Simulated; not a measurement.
**TiRu: course of a relaxation**

Level of theory: DFT r2SCAN, scalar-relativistic, plane waves, PAW. (500 eV cutoff, 14×14×14 k-mesh, Gaussian smearing of 0.10 eV, no spin polarisation)

What was changed: biaxial strain in the a-b plane, c and atoms relaxed: +1.0 %.

Input:

```yaml
crystal:
  lattice:
    - [3.096797026, 0.0, 0.0]
    - [0.0, 3.096797026, 0.0]
    - [0.0, 0.0, 3.0477388553]
  atoms:
    - { symbol: Ti, position: [0.5, 0.5, 0.5] }
    - { symbol: Ru, position: [0.0, 0.0, 0.0] }
basis:
  ecutwfc: 500
kpoints:
  mp_grid: { grid: [14, 14, 14] }
hamiltonian:
  xc: r2scan
scf:
  occupations: { method: gaussian, width: 0.1 }
output:
  forces: true
  stress: true
  eigenvalues: true
relax:
  adjacent_minimum: "off"
  f_tol: 0.008
  max_steps: 40
  cell: { stress_tol: 0.05, fix: [a, b, gamma] }
```

F is the free energy. Steps run on the plane waves of an earlier cell, but the last one, and at times one on the way, on a freshly chosen basis, so a repeated geometry can differ a little in energy. The held parts of the cell keep their stress, so P needn't end at zero.

Steps:

| step | F − F(1) (eV) | largest force component (eV/Å) | V (Å³/atom) | P (GPa) |
| --- | --- | --- | --- | --- |
| 1 | 0.0000 | 0.000 | 14.614 | -3.04 |
| 2 | 0.0001 | 0.000 | 14.646 | -3.52 |
| 3 | 0.0000 | 0.000 | 14.627 | -3.24 |
| 4 | 0.0000 | 0.000 | 14.627 | -3.24 |

Relaxed structure:

```
CELL_PARAMETERS angstrom
3.09680 0.00000 0.00000
0.00000 3.09680 0.00000
0.00000 0.00000 3.05050
ATOMIC_POSITIONS crystal
Ti 0.50000 0.50000 0.50000
Ru 0.00000 0.00000 0.00000
```

Symmetry: P4/mmm, No. 123, tetragonal system. The conventional cell has a = 3.097 Å, b = 3.097 Å, c = 3.050 Å, α = 90.00°, β = 90.00°, γ = 90.00°. Around Ti (site symmetry 4/mmm) lie 8 Ru at 2.67 Å and 6 Ti at 3.05 to 3.10 Å. Ru (site symmetry 4/mmm) is surrounded by 8 Ti at 2.67 Å and 6 Ru at 3.05 to 3.10 Å.

The run converged. The run took of the order of 80 core-seconds.